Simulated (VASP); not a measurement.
Wanted: the native input for a VASP 6.6.1 run.

| Item | Value |
| --- | --- |
| Task | single point |
| Functional | PBEsol |
| Potentials or basis | VASP PAW PBE potentials, release 64 (As, Ga_h) |
| Cutoff | 1400 eV |
| k mesh | 14 × 8 × 14 |
| Occupations | gaussian, width 0.05 eV |
| Spin | no spin polarisation |
| Further INCAR settings | ADDGRID = False; ALGO = Normal; EDIFF = 1e-08; NBANDS = 16 |

The structure of GaAs lies in POSCAR:

```
GaAs
1.0
    2.6750630000      0.0000000000      0.0000000000
    0.0000000000      5.2694780000      0.0000000000
    0.0000000000      0.0000000000      2.8221000000
As Ga
1 1
Direct
    0.0141310000      0.0026390000     -0.0361220000
   -0.0024510000      0.4976780000      0.6388620000
```

The cell comes from a database or a generator and needn't be the stable form of this composition.

The cell isn't the ideal one: grid = ENCUT=1400 k=14x8x14 ISMEAR=0 SIGMA=0.05 PREC=Accurate EDIFF=1e-08 LREAL=False ADDGRID=False LASPH=True; atoms moved at random, drawn with an rms of 0.1 Å.

One way to write it, as run:

INCAR

```
SYSTEM = GaAs
PREC = Accurate ; ENCUT = 1400
EDIFF = 1E-8 ; ISMEAR = 0
SIGMA = 0.05 ; LREAL = .FALSE.
LASPH = .TRUE. ; NELM = 100
ALGO = Normal ; ISIF = 2
LWAVE = .FALSE. ; LCHARG = .FALSE.
GGA = PS ; NBANDS = 16
ADDGRID = .FALSE.
```

KPOINTS

```
Automatic mesh
0
G
  14 8 14
  0 0 0
```

Potentials or basis: VASP PAW PBE potentials, release 64 (As, Ga_h).

The run is started by

```sh
$ cat potpaw_PBE.64/As/POTCAR potpaw_PBE.64/Ga_h/POTCAR > POTCAR
$ mpirun -np 1 vasp_std > vasp.out
```

Results of the run:

```
Pressure               : -3.3 GPa
Largest force          : 0.068 eV/Å
Band gap on the k mesh : none (metal or under the smearing width)
```

Caveat: the PAW data sets were made with another functional, which shifts forces and pressure a little.

It took 15 min on 1 thread of Intel(R) Xeon(R) 6975P-C (Granite Rapids) (shared host), peak memory 2.1 GiB.
